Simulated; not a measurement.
Input and command of a calculation (plane waves; scalar-relativistic PAW potentials unless the input names others):

```yaml
crystal:
  lattice:
    - [0.0, 5.6891736714, 5.6891736714]
    - [5.6891736714, 0.0, 5.6891736714]
    - [5.6891736714, 5.6891736714, 0.0]
  atoms:
    - { symbol: Cs, position: [0.75, 0.75, 0.75] }
    - { symbol: Cs, position: [0.25, 0.25, 0.25] }
    - { symbol: Ag, position: [0.5, 0.5, 0.5] }
    - { symbol: Sb, position: [0.0, 0.0, 0.0] }
    - { symbol: Br, position: [0.7380002322, 0.2619997678, 0.2356339002] }
    - { symbol: Br, position: [0.248816834, 0.248816834, 0.751183166] }
    - { symbol: Br, position: [0.2619997678, 0.7380002322, 0.7643660998] }
    - { symbol: Br, position: [0.2356339002, 0.7643660998, 0.2619997678] }
    - { symbol: Br, position: [0.7643660998, 0.2356339002, 0.7380002322] }
    - { symbol: Br, position: [0.751183166, 0.751183166, 0.248816834] }
basis:
  ecutwfc: 420
kpoints:
  mp_grid: { grid: [4, 4, 4] }
hamiltonian:
  xc: lda+u
scf:
  occupations: { method: gaussian, width: 0.05 }
  max_iter: 60
output:
  forces: true
  eigenvalues: true
  stress: true
```

```bash
dft run input.yaml --threads 2 --pin off --max-ram 5120MiB --backend cpu --events-out ev --progress --plain --runs-dir out
```

Problem. What will the program do with this input?

Solution. The program refuses it, because of an unknown functional (hamiltonian.xc: "pbe" → "lda+u"). With the sound run's settings it is accepted.

Abridged log:
```
Error: YAML parse error: error: line 22 column 7: hamiltonian.xc: unknown variant `lda+u`, expected one of `lda`, `lda-pw`, `pw92`, `pbe`, `pbesol`, `rpbe`, `revpbe`, `blyp`, `pbe0`, `revpbe0`, `b3lyp`, `b3lyp5`, `hse06`, `wpbeh`, `hiss`, `lc_wpbe`, `cam_b3lyp`, `hf`, `r2scan`, `r2scanh`, `r2scan0`, `r2scan50`
  --> <input>:22:7
   |
20 |   mp_grid: { grid: [4, 4, 4] }
21 | hamiltonian:
22 |   xc: lda+u
   |       ^ hamiltonian.xc: unknown variant `lda+u`, expected one of `lda`, `lda-pw`, `pw92`, `pbe`, `pbesol`, `rpbe`, `revpbe`, `blyp`, `pbe0`, `revpbe0`, `b3lyp`, `b3lyp5`, `hse06`, `wpbeh`, `hiss`, `lc_wpbe`, `cam_b3lyp`, `hf`, `r2scan`, `r2scanh`, `r2scan0`, `r2scan50`
23 | scf:
24 |   occupations: { method: gaussian, width: 0.05 }
   |
```